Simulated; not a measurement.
Crystal: EuAl2Ge2.

```xyz
5
Lattice="4.2140 0.0000 0.0000 -2.1070 3.6494 0.0000 0.0000 0.0000 7.3200" Properties=species:S:1:pos:R:3 pbc="T T T"
Eu    0.0000    0.0000    0.0000
Ge    2.1070    1.2165    5.3553
Ge    0.0000    2.4330    1.9647
Al    2.1070    1.2165    2.6476
Al    0.0000    2.4330    4.6724
```

| Property | Result |
| --- | --- |
| Program | unnamed code |
| Task | relaxation of cell and atoms |
| Functional | RPBE |
| Dispersion | D4 |
| Potentials or basis | built-in PAW |
| Cutoff | 420 eV (not typed: the program's choice for these potentials) |
| k mesh | 7 × 7 × 4 |
| Occupations | fermi-dirac, width 0.05 eV |
| Spin | collinear spin, ferromagnetic start |
| Starting moments | [7.0, 0.0, 0.0, 0.0, 0.0] μB |

At the start: volume 22.51 Å³/atom.

Where does the relaxation end?

It ends after 5 steps and the volume is 21.50 Å³/atom (-4.5 %); space group P-3m1 (No. 164, to 0.05 Å); moment 6.85 μB per cell.

Step by step:
```
step  energy change (eV)  largest force (eV/Å)  volume (Å³)
   1              0.0000                0.4199       112.57
   2             -0.0931                0.1111       106.31
   3             -0.0971                0.0416       107.60
   4             -0.0974                0.0024       107.52
   5             -0.0960                0.0024       107.52
```

Final structure:
```yaml
crystal:
  lattice:
    - [4.20312, 0.00000, 0.00000]
    - [-2.10156, 3.64001, 0.00000]
    - [0.00000, 0.00000, 7.02790]
  atoms:
    - { symbol: Eu, position: [0.00000, 0.00000, 0.00000] }
    - { symbol: Ge, position: [0.66667, 0.33333, 0.73835] }
    - { symbol: Ge, position: [0.33333, 0.66667, 0.26165] }
    - { symbol: Al, position: [0.66667, 0.33333, 0.36905] }
    - { symbol: Al, position: [0.33333, 0.66667, 0.63095] }
```

Caveat: the plane-wave basis is chosen anew once the cell has moved, so the energies of steps on either side of that aren't comparable; without U or exact exchange the f levels are misplaced, which can close gaps and shift moments and volumes; the PAW data sets come from PBE, with cores solved anew for the run's functional, which leaves a small shift of forces and pressure.

The RPBE+D4 cell relaxation behind this (5 atoms in its input) needed 42 s (wall time) on 2 threads of Intel Xeon Platinum 8488C (Sapphire Rapids), with a peak memory of 0.58 GiB. Launch command: `dft run input.yaml --threads 2 --pin off --max-ram 5632MiB --backend cpu --events-out ev --progress --plain --runs-dir out`. The host was shared with other jobs. The program was a development build.
